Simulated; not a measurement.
**Two states of PdPtF6**

```
CELL_PARAMETERS angstrom
2.52457 1.45756 4.78255
-2.52457 1.45756 4.78255
0.00000 -2.91512 4.78256
ATOMIC_POSITIONS crystal
Pd 0.00000 0.00000 0.00000
Pt 0.50000 0.50000 0.50000
F 0.27430 0.89080 0.57100
F 0.57100 0.27430 0.89080
F 0.89080 0.57100 0.27430
F 0.72570 0.10920 0.42900
F 0.42900 0.72570 0.10920
F 0.10920 0.42900 0.72570
```

Method: r2SCAN; PAW, plane waves to 500 eV, 4×4×4 Γ-centred mesh, fermi-dirac occupations (width 0.0315 eV), atoms fixed.

State A: no moments (no spin polarisation). State B: Pd1 up (collinear spin).

Q: Which state is lower, and how do they differ?

A: State B is lower by 137.6 meV an atom at zero smearing; in free energy at this smearing B lies -133.4 meV an atom from A.

| state | free energy (meV/atom) | largest moment in a small sphere (μB) | net moment (μB/cell) | gap on mesh (eV) | pressure (GPa) | largest force (eV/Å) |
| --- | --- | --- | --- | --- | --- | --- |
| A | 133.4 | 0.00 | 0.00 | metal | 2.3 | 0.79 |
| B | 0.0 | 1.40 | 2.00 | 1.53 | 2.4 | 0.61 |

Origin: a database entry at a rescaled volume. Caveats: no spin-orbit coupling, which can shift this gap by tenths of an eV; the k mesh is coarse if the cell is a metal.

Run times: of two timed runs behind this (inputs of 8 atoms), the shorter took 57 s of wall time and the longer 75 s, on one thread (processor not recorded). The program was a development build.
